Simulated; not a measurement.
# CaPd: how the free axis answers a strain

CaPd, Pm-3m, a = 3.538 Å. The structure is a Materials Project entry; whether it is the stable form wasn't checked. The program: PBE, PAW, 420 eV, Γ-centred 12×12×12 mesh on 2 atoms, Gaussian smearing 0.10 eV; no spin polarisation. Series: uniaxial strain along a, with b, c and atoms relaxed; x is the strain in per cent. y is the change of c in per cent of 3.538 Å.

```
x (%) y (%)
 -4.5   1.58
 -3.0   0.99
 -1.5   0.49
  0.0   0.00
  1.5  -0.51
  3.0  -0.96
  4.5      ?
```

**Question.** Fit y = c1 x + c2 x² to the other rows, say what c1 measures, and predict the missing y.

**Answer.** Least squares on the rows shown. y = −0.3306 x + 0.003602 x². So −c1 = 0.331 is Poisson's ratio for this pair of axes. At x = 4.5 the fit asked for gives -1.41 %. The run gave -1.44 %, so the fit is 0.03 % too high, within twice the rms miss on the fitted rows (0.02 %).

Wall time of the runs with 2 atoms in the input, where recorded: PBE single point, 3.4 s; PBE cell relaxation (6 runs), 57 to 69 s each. They ran on one thread (processor not recorded). This isn't a like-for-like benchmark. The program was a development build.
